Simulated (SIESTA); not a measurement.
# TaRu under changes of volume

One of the cells (16.185 Å³/atom); the others are scaled copies at fixed shape and fractional positions:

```
CELL_PARAMETERS angstrom
3.18700 0.00000 0.00000
0.00000 3.18700 0.00000
0.00000 0.00000 3.18700
ATOMIC_POSITIONS crystal
Ta 0.50000 0.50000 0.50000
Ru 0.00000 0.00000 0.00000
```

* Program: SIESTA 5.4.2
* Functional: PBEsol
* Potentials or basis: PseudoDojo 0.4 standard (PBEsol files)
* Basis: DZP (energy shift 0.003 Ry; two zetas on semicore shells)
* Grid cutoff: 800 Ry
* Energy shift: 0.003 Ry
* k mesh: 8 × 8 × 8
* Occupations: fermi-dirac, width 0.05 eV
* Spin: no spin polarisation

```csv
volume (Å³/atom),energy over the lowest point (meV/atom),pressure (GPa)
15.214,8.67,7.5
15.538,0.00,1.4
15.861,3.19,-4.3
16.185,17.33,-9.4
16.509,?,?
16.833,73.13,-17.8
17.156,113.09,-21.5
```

Question: What does the run at 16.509 Å³/atom give?

Answer: Energy over the lowest point 40.95 meV/atom; pressure -13.8 GPa.

Worked out: A Birch-Murnaghan fit of order 3 (a polynomial in V^(-2/3)) to the other rows has its minimum at 15.61 Å³/atom with B0 = V·E''(V) = 279 GPa and B' = 4.3. It gives 40.89 meV/atom at 16.509 Å³/atom, against the run's 40.95, and -dE/dV = -13.9 GPa, against -13.8.

Energies are extrapolated to zero smearing.

Caveats: short orbitals over semicore shells can move pressures by several GPa; the basis of atomic orbitals isn't converged, which shifts pressures, moduli and gaps.

Cost: 7 timed runs behind this (PBEsol single point; inputs of 2 atoms) needed 93 s to 1.8 min of wall time each (median 96 s), on one thread of Arm Neoverse V1. Launch command of the longest: `siesta < TaRu.fdf > TaRu.out 2>&1`. The hosts were shared with other jobs.
